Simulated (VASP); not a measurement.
Wanted: the native input for a VASP 6.6.1 run.

| Property | Result |
| --- | --- |
| Task | single point |
| Functional | LDA |
| Potentials or basis | VASP PAW LDA potentials, release 64 (Tl_d, F) |
| Cutoff | 520 eV |
| k mesh | 6 × 6 × 6 |
| Occupations | gaussian, width 0.1 eV |
| Spin | no spin polarisation |
| Dipole correction | no |
| Further INCAR settings | ALGO = Normal; EDIFF = 1e-06; NBANDS = 17 |

The structure of TlF lies in POSCAR:

```
TlF
1.0
    0.0000000000      2.7741221453      2.7741221453
    2.7741221453      0.0000000000      2.7741221453
    2.7741221453      2.7741221453      0.0000000000
Tl F
1 1
Direct
    0.0000000000      0.0000000000      0.0000000000
    0.5000000000      0.5000000000      0.5000000000
```

The cell comes from a database or a generator and needn't be the stable form of this composition.

These files were run (other wordings do the same):

INCAR

```
PREC = Accurate ; ENCUT = 520
EDIFF = 1E-6 ; ISMEAR = 0
SIGMA = 0.1 ; LREAL = F
LASPH = T ; NELM = 100
ALGO = Normal ; ISIF = 2
LWAVE = F ; LCHARG = F
GGA = CA ; NBANDS = 17
```

KPOINTS

```
regular mesh
0
Gamma
  6 6 6
```

Potentials or basis: VASP PAW LDA potentials, release 64 (Tl_d, F).

Command:

```console
$ cat potpaw_LDA.64/Tl_d/POTCAR potpaw_LDA.64/F/POTCAR > POTCAR
$ mpirun -np 1 vasp_std > vasp.out
```

It gave:

```json
{
 "Pressure": "-3.2 GPa",
 "Band gap on the k mesh": "1.82 eV, direct"
}
```

Caveat: spin-orbit coupling is left out, which as a rule narrows the gap of such compounds by several tenths of an eV.

Run time: 7.1 s on 1 thread of AMD EPYC 9R45 (Zen 5), on a shared host, peak memory 0.12 GiB.
